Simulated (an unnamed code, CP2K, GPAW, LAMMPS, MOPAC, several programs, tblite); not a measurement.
# ZnCdS2 from cheap methods to r2SCAN, part 2 of 2

Aim: run ZnCdS2 through methods of unlike cost and see what each gets.

Several programs; a static lattice, no spin polarisation.

### Step 6. PBE/single-zeta (small basis, GPAW 26.7.0)

run.py reads:

```python
import json
from ase import Atoms
from gpaw import GPAW, PW, FermiDirac

atoms = Atoms(['Zn', 'Cd', 'S', 'S'],
              cell=[[3.964916, 0.0, 0.0], [-1.982458, 3.433718, 0.0], [0.0, 0.0, 6.576845]],
              scaled_positions=[[0.0, -0.0, 0.999946], [0.333333, 0.666667, 0.506674], [0.333333, 0.666667, 0.891888], [0.0, -0.0, 0.353492]],
              pbc=True)
calc = GPAW(mode='lcao', basis='sz(dzp)', h=0.2, xc='PBE', kpts={'size': (6, 6, 4), 'gamma': True},
            occupations=FermiDirac(0.02), maxiter=100, legacy_gpaw=True, txt='gpaw.txt')
atoms.calc = calc
res = {'energy': atoms.get_potential_energy(force_consistent=True)}
res['electrons'] = calc.get_number_of_electrons()
res['k'] = calc.get_ibz_k_points().tolist()
res['levels'] = [calc.get_eigenvalues(kpt=i).tolist() for i in range(len(res['k']))]
points = [[0.0, 0.0, 0.0], [0.5, 0.0, 0.0], [0.333333, 0.333333, 0.0], [0.0, 0.0, 0.5], [0.5, 0.0, 0.5], [0.333333, 0.333333, 0.5]]
bands = calc.fixed_density(kpts=points, symmetry='off', txt='bands.txt')
res['points'] = [bands.get_eigenvalues(kpt=i).tolist() for i in range(len(points))]
json.dump(res, open('results.json', 'w'))
print('free energy (eV):', round(res['energy'], 5))
```

Command:

```console
$ python run.py
```

Output (excerpt; [...] marks lines left out):

```text
[...]
    cutoffs:
[...]
  Total Charge: 0.000000
[...]
Number of atoms: 4
[...]
Number of bands in calculation: 26
Number of valence electrons: 36
[...]
iter:   1   -10.366025        c
[...]
iter:   7   -10.151168c       c -4.10c
Converged after 7 iterations.
Dipole moment: (-4.198047, -0.852791, 4.331399) |e|*Ang
Energy contributions relative to reference atoms: (reference = -222749.684784)
Kinetic:        +70.225072
Potential:      -60.695336
External:        +0.000000
XC:             -20.131321
Entropy (-ST):   -0.000000
Local:           +0.450416
SIC:             +0.000000
--------------------------
Free energy:    -10.151168
Extrapolated:   -10.151168
[...]
 Kpt  Band  Eigenvalues  Occupancy
  0    16      3.82495    2.00000
  0    17      3.82643    2.00000
  0    18      5.13226    0.00000
  0    19      7.30859    0.00000
  1    16      3.72117    2.00000
  1    17      3.72255    2.00000
  1    18      6.02228    0.00000
  1    19      7.34161    0.00000
Fermi level: 4.39795
Gap: 1.306 eV
Transition (v -> c):
  (s=0, k=0, n=17, [0.00, 0.00, 0.00]) -> (s=0, k=0, n=18, [0.00, 0.00, 0.00])
No difference between direct/indirect transitions
free energy (eV): -10.15117
```

Gap 1.31 eV.

### Step 7. coarse PBE (low cutoff and mesh, the unnamed code)

input.yaml reads:

```yaml
crystal:
  lattice:
    - [3.9649157871, 0.0, 0.0]
    - [-1.9824578936, 3.4337177955, 0.0]
    - [0.0, 0.0, 6.5768450742]
  atoms:
    - { symbol: Zn, position: [0.0, 0.0, 0.9999457121] }
    - { symbol: Cd, position: [0.3333333333, 0.6666666667, 0.5066739584] }
    - { symbol: S, position: [0.3333333333, 0.6666666667, 0.8918880102] }
    - { symbol: S, position: [0.0, 0.0, 0.3534923193] }
kpoints:
  mp_grid: { grid: [6, 6, 2] }
  band_path:
    path:
      - [0.0, 0.0, 0.0]
      - [0.5, 0.0, 0.0]
      - [0.3333333333, 0.3333333333, 0.0]
      - [0.0, 0.0, 0.5]
      - [0.5, 0.0, 0.5]
      - [0.3333333333, 0.3333333333, 0.5]
    npoints: 1
hamiltonian:
  xc: pbe
scf:
  occupations: { method: fermi_dirac, width: 0.02 }
  n_extra_bands: 5
output:
  forces: true
  stress: true
  eigenvalues: true
basis:
  ecutwfc: 260
```

Command:

```console
$ dft run input.yaml --threads 2 --pin off --max-ram 2764MiB --backend cpu --events-out ev --progress --plain --runs-dir out
```

Output:

```text
Warning: basis.ecutwfc = 260 eV is below the records' recommended 420 eV, and the density's cutoff is lower with it unless basis.ecutrho_ratio is high enough to keep the records' density cutoff: compare with a run at a higher cutoff
Warning: RAYON_NUM_THREADS=2 ignored (pool sized by the plan → 2); use --threads N
scf.n_extra_bands = 5 over 22 filled bands (N_el = 44.0): the run solves 27 bands
Engine: dft, x86_64-unknown-linux-gnu
Pseudopotentials: kind: paw
Pseudopotential: Zn, paw, valence charge 12, recommended cutoff 420 eV (normal), Zn.paw
Pseudopotential: Cd, paw, valence charge 20, recommended cutoff 420 eV (normal), Cd.paw
Pseudopotential: S, paw, valence charge 6, recommended cutoff 420 eV (normal), S.paw
Functional definition: PBE
  parameter kappa = 0.804
  parameter beta = 0.06672455060314922
  exchange = pbe_x(kappa = kappa, mu = beta*pi^2/3)
  correlation = pbe_c(beta = beta)
Crystal: 4 atoms, lattice volume = 89.540 Å³
Basis set: ecut = 260 eV, 869 PW (Γ), exchange–correlation on 48×48×72 points (8 copies of the dense FFT grid, shifted against one another)
Bands: 27, of which v1, the nominal top of the filled ones, is band 22 counted from 1 (21 counted from 0)
Symmetry: 6 space group operations
Space group: P3m1 (ITA 156), of the structure as read, at distance tolerance 4.5e-5 Å
k-points: 14 of 72 (time reversal used)
Non-local potential: Zn, projectors of the file, l = 0: 2, l = 1: 2, l = 2: 3, l = 3: 1
Non-local potential: Cd, projectors of the file, l = 0: 3, l = 1: 2, l = 2: 2, l = 3: 1
Non-local potential: S, projectors of the file, l = 0: 2, l = 1: 2, l = 2: 2
PAW form: soft (Blöchl's): semilocal exchange-correlation on the pseudo side does not see the compensation charge
PAW one-centre angular grid: Zn, 590 points (default); XC on 64 Gauss nodes
PAW one-centre angular grid: Cd, 590 points (default); XC on 64 Gauss nodes
PAW one-centre angular grid: S, 110 points (default); XC on 64 Gauss nodes
Initial density: superposition of atomic densities (neutral atoms: chi_scale 0, normalization atom), corrected by the library's trained network
Initial wavefunctions: pseudopotential atomic-orbital guess
Functional: x = pbe(κ = 0.804, μ = 0.2195149727645171), c = pbe(β = 0.06672455060314922)
SCF iter   1: F=—  HF=-13378.735764 eV  |F-HF|=—  |Δ(HF+E_count)|=         —  Δρ=1.48e-2  dr2=7.28e-2  ethr=1.77e-3  ⟨swp⟩=6.0  Hψ=1571  notcnv=0
preconditioner: auto → Resta (q_TF=auto, 2.424 Å⁻¹)  ε∞=5.5  [insulator: Δε(μ)=1.359 eV  Ē_g=11.106 eV  σ=0.020 eV  W_gap=1.00  n_scr=22 (ndim 8)  ℏωp=23.5 eV  f_vac=0.079  D(μ)=0.00/eV (n_scr^D=0)  ε∞_Penn≈5.5]
SCF iter   2: F=—  HF=-13378.632145 eV  |F-HF|=—  |Δ(HF+E_count)|=   1.04e-1  Δρ=1.04e-2  dr2=5.31e-2  ethr=1.66e-4  ⟨swp⟩=2.0  Hψ=854  notcnv=0  defer=14
SCF iter   3: F=—  HF=-13378.630010 eV  |F-HF|=—  |Δ(HF+E_count)|=   2.14e-3  Δρ=4.04e-3  dr2=9.00e-3  ethr=1.21e-4  ⟨swp⟩=2.0  Hψ=678  notcnv=0  defer=14
SCF iter   4: F=—  HF=-13378.627059 eV  |F-HF|=—  |Δ(HF+E_count)|=   2.95e-3  Δρ=8.04e-4  dr2=4.43e-4  ethr=2.05e-5  ⟨swp⟩=2.5  Hψ=564  notcnv=0  defer=14
SCF iter   5: F=—  HF=-13378.626943 eV  |F-HF|=—  |Δ(HF+E_count)|=   1.15e-4  Δρ=2.50e-4  dr2=2.74e-5  ethr=1.01e-6  ⟨swp⟩=2.1  Hψ=569  notcnv=0  defer=14
SCF iter   6: F=—  HF=-13378.627022 eV  |F-HF|=—  |Δ(HF+E_count)|=   7.94e-5  Δρ=6.27e-5  dr2=4.67e-6  ethr=6.22e-8  ⟨swp⟩=2.0  Hψ=520  notcnv=0  defer=14
SCF iter   7: F=—  HF=-13378.627023 eV  |F-HF|=—  |Δ(HF+E_count)|=   4.66e-7  Δρ=1.44e-5  dr2=4.74e-7  ethr=1.06e-8  ⟨swp⟩=2.0  Hψ=587  notcnv=0  defer=14
SCF iter   8: F=-13378.627023 eV  HF=-13378.627023 eV  |F-HF|=1.74e-8  |Δ(HF+E_count)|=   2.11e-7  Δρ=3.95e-6  dr2=2.45e-8  ethr=2.27e-10  ⟨swp⟩=7.7  Hψ=1687  notcnv=0
SCF 1 converged in 8 iterations: F = -13378.627023 eV  dr2 = 2.45e-8
NSCF: frozen V_eff on 6 k-points
SCF converged after 8 iterations
Free energy (F): -13378.627023 eV
Harris-Foulkes:  -13378.627023 eV  (|F-HF|=1.74e-8)
Internal energy: -13378.627023 eV  (E = F + TS)
E sigma→0 (E₀):  -13378.627023 eV
Fermi energy:    7.128724 eV
--- Per-component energies (eV) ---
  E_band       = -515.604490
  E_kinetic    = 858.992785
  E_local      = -6161.706488  (includes V_loc(G=0)·N_el)
  E_nonlocal   = 710.541586
  E_hartree    = 2749.598807
  E_xc         = -509.240975
  E_vxc        = -449.910930  (∫ρ·V_xc dr)
  E_paw        = -7122.630444  (= ΣΔE_a)
  E_vpaw       = -972.694383  (= ΣTr[D̂ρ^β])
  E_aug_tail   = -0.030424  (compensation charges beyond the density's cutoff)
  E_ewald      = -3904.151871
  E_smearing   = -0.000000  (= −TS)
  E_closure    = 0.000000  (closes the sum)
  Σ components = -13378.627023   (vs F -13378.627023, Δ=0.00e0)
--- Forces (eV/Å), atoms counted from 1 ---
  atom   1  Zn     0.00000000     0.00000000    -0.03422649
  atom   2  Cd     0.00000000    -0.00000000     0.02506554
  atom   3  S     -0.00000000    -0.00000000    -0.03556848
  atom   4  S      0.00000000     0.00000000     0.04473237
  max |Σ_I F_I| component: 2.95e-6 eV/Å
--- Stress (GPa, compression-positive) ---
        2.376068       0.000000      -0.000000
        0.000000       2.376068      -0.000000
       -0.000000      -0.000000       2.341139
  P = ⅓ Tr σ = 2.3644 GPa (23.644 kbar)
--- Band table (eV; the first three rows and the last of 14) ---
[... 4 lines left out ...]
```

It took 1.4 s on 2 threads of Intel Xeon Platinum 8375C at 2.90GHz (Ice Lake), shared host; peak memory 0.36 GiB.

Gap 1.43 eV; pressure 2.4 GPa.

Further single points at scaled volumes (the reference cell, shape and fractional coordinates held; logs not shown):

```csv
volume (Å³/atom),"energy (meV/atom, from the lowest)"
20.59,68.4
21.49,32.0
22.38,5.7
23.28,0.0
24.18,6.6
25.07,32.0
```

A third-order Birch-Murnaghan fit gives V₀ = 23.29 Å³ an atom and B₀ = 77 GPa, with shape and fractional coordinates held.

### Step 8. r2SCAN (plane waves, the unnamed code)

Edit input.yaml of step 7 so:

```diff
@@ -11,3 +11,3 @@
 kpoints:
-  mp_grid: { grid: [6, 6, 2] }
+  mp_grid: { grid: [12, 12, 4] }
   band_path:
@@ -22,5 +22,5 @@
 hamiltonian:
-  xc: pbe
+  xc: r2scan
 scf:
-  occupations: { method: fermi_dirac, width: 0.02 }
+  occupations: { method: fixed }
   n_extra_bands: 5
@@ -30,3 +30 @@
   eigenvalues: true
-basis:
-  ecutwfc: 260
```

Command:

```console
$ dft run input.yaml --threads 2 --pin off --max-ram 2764MiB --backend cpu --events-out ev --progress --plain --runs-dir out
```

Output (excerpt; [...] marks lines left out):

```text
Warning: RAYON_NUM_THREADS=2 ignored (pool sized by the plan → 2); use --threads N
scf.n_extra_bands = 5 over 22 filled bands (N_el = 44.0): the run solves 27 bands
[...]
Pseudopotentials: kind: paw
Pseudopotential: Zn, paw, valence charge 12, recommended cutoff 500 eV (meta_gga), Zn.paw
Pseudopotential: Cd, paw, valence charge 20, recommended cutoff 500 eV (meta_gga), Cd.paw
Pseudopotential: S, paw, valence charge 6, recommended cutoff 500 eV (meta_gga), S.paw
Functional definition: r2SCAN
[...]
Crystal: 4 atoms, lattice volume = 89.540 Å³
Basis set: ecut = 500 eV, 2249 PW (Γ), exchange–correlation on 120×120×192 points (64 copies of the dense FFT grid, shifted against one another)
Bands: 27, of which v1, the nominal top of the filled ones, is band 22 counted from 1 (21 counted from 0)
Symmetry: 6 space group operations
Space group: P3m1 (ITA 156), of the structure as read, at distance tolerance 4.5e-5 Å
[...]
SCF iter   8: F=-13408.922678 eV  HF=-13408.922678 eV  |F-HF|=4.74e-9  |Δ(HF+E_count)|=   8.13e-8  Δρ=3.76e-6  dr2=1.54e-8  dr2_τ=6.59e-10  ethr=2.27e-10  ⟨swp⟩=9.5  Hψ=10205  notcnv=0
[...]
NSCF: frozen V_eff on 6 k-points
SCF converged after 8 iterations
Free energy (F): -13408.922678 eV
[...]
E sigma→0 (E₀):  -13408.922678 eV
Fermi energy:    6.170187 eV
[...]
--- Forces (eV/Å), atoms counted from 1 ---
  atom   1  Zn     0.00000000     0.00000000    -0.00434777
  atom   2  Cd    -0.00000000    -0.00000000     0.00248898
  atom   3  S     -0.00000000    -0.00000000    -0.00060904
  atom   4  S      0.00000000     0.00000000     0.00245867
[...]
--- Stress (GPa, compression-positive) ---
       -0.018438       0.000000       0.000000
        0.000000      -0.018438      -0.000000
        0.000000      -0.000000      -0.002719
  P = ⅓ Tr σ = -0.0132 GPa (-0.132 kbar)
--- Band table (eV; the first three rows and the last of 69) ---
[... band rows left out ...]
[...]
```

Wall time 24 s (2 threads of Intel Xeon Platinum 8375C at 2.90GHz (Ice Lake), shared host); peak memory 0.64 GiB.

Gap 1.88 eV; pressure 0.0 GPa.

An earlier relaxation at this level, not shown, gives 22.38 Å³ an atom.

Further single points at scaled volumes (its own cell, shape and fractional coordinates held; logs not shown):

```csv
volume (Å³/atom),"energy (meV/atom, from the lowest)"
21.04,19.2
21.71,4.5
22.38,0.0
23.06,4.1
23.73,15.6
```

A third-order Birch-Murnaghan fit gives V₀ = 22.38 Å³ an atom and B₀ = 68 GPa, with shape and fractional coordinates held.

### Step 9. The ladder

Run the same way but not shown above: CdTeZnSeHgS0.sw, GFN1-xTB (tblite), PBE/SZV, GLLB-SC, PBE.

Gap and time are those of the single point on the reference cell; the volume comes from each method's relaxation, or else from its energy curve; the modulus is at fixed shape. Times are rough (shared host). GLLB-SC's gap includes its derivative discontinuity.

```csv
method,kind,gap (eV),volume (Å³/atom),B₀ (GPa),atoms computed,CPU time
CdTeZnSeHgS0.sw,force field,–,22.16,81,4,–
PM6,semi-empirical,2.62,–,–,72,–
PM7,semi-empirical,5.52,22.88,105,72,–
GFN1-xTB (tblite),tight binding,0.00,24.79,44,72,–
GFN2-xTB (tblite),tight binding,0.42,23.92,32,72,–
PBE/DZVP,small basis,1.36,23.30,60,4,–
PBE/single-zeta,small basis,1.31,–,–,4,–
PBE/SZV,small basis,1.26,22.40,84,4,–
coarse PBE,low cutoff and mesh,1.43,23.29,77,4,2.6 s
GLLB-SC,model potential,2.65,–,–,4,–
PBE,plane waves,1.39,23.02,60,4,19 s
r2SCAN,plane waves,1.88,22.38,68,4,46 s
```

### Step 10. Results

This closing draws on all 2 parts.

| quantity | value |
| --- | --- |
| r2SCAN | gap 1.88 eV, 22.38 Å³/atom, B₀ 68 GPa |
| gap: nearest and farthest of the other methods | coarse PBE (-0.45 eV), PM7 (+3.64 eV) |
| volume: nearest and farthest of the other methods | PBE/SZV (+0.1 %), GFN1-xTB (tblite) (+10.7 %) |
| bulk modulus: nearest and farthest of the other methods | PBE/DZVP, coarse PBE (about 12 % off); PM7 (+54 %) |

In words: For the gap, of the 9 methods compared (full PBE left aside), coarse PBE comes nearest to r2SCAN and PM7 is farthest. For the volume, of the 7 methods compared (full PBE left aside), PBE/SZV comes nearest to r2SCAN and GFN1-xTB (tblite) is farthest. For the bulk modulus (full PBE left aside), PBE/DZVP, coarse PBE tie for nearest to r2SCAN; PM7 is farthest. Classical potentials are fitted to lattice constants of common crystals, so a close volume there is built in, not predicted. A minimal basis or a coarse cutoff and mesh shifts results by its own error, so closeness to r2SCAN can be chance. Cluster runs see only the k-points that fold onto the zone centre, so their gaps can miss the band edges. GLLB-SC is compared with its derivative discontinuity added. No volume is given for PM6, PBE/single-zeta, which can hide a larger miss. GFN1-xTB (tblite) disagrees with r2SCAN even on whether there is a gap. r2SCAN is a yardstick, not the truth: it usually gives gaps below the measured ones.
